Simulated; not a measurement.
Structure: Zn3In2O6 (R3m) from a database structure, at its r2SCAN minimum. The symmetry is R3m (No. 160, trigonal); a = 3.409 Å, c = 41.713 Å in the conventional setting, 12.72 Å³ an atom. Zn has 4 O at 1.94–2.05 Å; Zn has 4 O at 1.96–2.03 Å; Zn has 4 O at 1.97–2.04 Å; In has 6 O at 2.21–2.23 Å; In has 5 O at 1.97–2.20 Å; O has 3 Zn at 2.05 Å and 1 In at 2.17 Å; O has 4 Zn at 1.97–2.03 Å; O has 3 In at 1.97 Å (further sites aren't listed).

```yaml
crystal:
  lattice:
    - [1.70455, 0.98412, 13.90433]
    - [-1.70455, 0.98412, 13.90433]
    - [0.00000, -1.96824, 13.90433]
  atoms:
    - { symbol: Zn, position: [0.73768, 0.73768, 0.73768] }
    - { symbol: Zn, position: [0.26160, 0.26160, 0.26160] }
    - { symbol: Zn, position: [0.86889, 0.86889, 0.86889] }
    - { symbol: In, position: [0.99956, 0.99956, 0.99956] }
    - { symbol: In, position: [0.13686, 0.13686, 0.13686] }
    - { symbol: O, position: [0.08478, 0.08478, 0.08478] }
    - { symbol: O, position: [0.91608, 0.91608, 0.91608] }
    - { symbol: O, position: [0.80492, 0.80492, 0.80492] }
    - { symbol: O, position: [0.18965, 0.18965, 0.18965] }
    - { symbol: O, position: [0.69124, 0.69124, 0.69124] }
    - { symbol: O, position: [0.30870, 0.30870, 0.30870] }
```

3 runs of a PAW code on this cell differ in the functional (and in the settings that go with it). Levels are in eV from each run's valence top; v1 is the last filled band, c1 the first empty one.

Run A, mean stress +0.3 GPa (compression positive):
```tsv
point	v2	v1	c1	c2
Γ	0.00	0.00	2.23	4.08
T	0.00	0.00	2.71	3.22
L	-0.54	-0.27	6.89	7.23
H₂	-0.63	-0.55	8.25	8.83
```

Run B, mean stress +5.8 GPa (compression positive):
```tsv
point	v2	v1	c1	c2
Γ	0.00	0.00	0.70	2.59
T	0.00	0.00	1.38	1.67
L	-0.53	-0.35	5.21	5.41
H₂	-0.61	-0.58	6.20	6.98
```

Run C, mean stress 0.0 GPa (compression positive):
```tsv
point	v2	v1	c1	c2
Γ	0.00	0.00	1.08	2.94
T	0.00	0.00	1.66	2.07
L	-0.55	-0.40	5.72	5.96
H₂	-0.67	-0.62	6.87	7.53
```

Task: Match the runs to PBE, r2SCAN, HSE06.

Result: A is HSE06, B is PBE, C is r2SCAN. In order of the gap: PBE 0.70, r2SCAN 1.08, HSE06 2.23 eV.

No spin polarisation and no zero-point or thermal motion.

Spin-orbit coupling is left out.

The program warns that its thresholds are loose for a hybrid's stress.

Wall-clock times with 11 atoms in the input: PBE band structure, 15 s; PBE relaxation, 26 s; r2SCAN relaxation, 29 s; r2SCAN single point, 30 s; HSE06 single point, 5 min. They ran on one NVIDIA H100 GPU, with 2 threads of AMD EPYC 7R13 (Zen 3). This isn't a like-for-like benchmark. The hosts were shared, so the times are rough. The program was a development build.
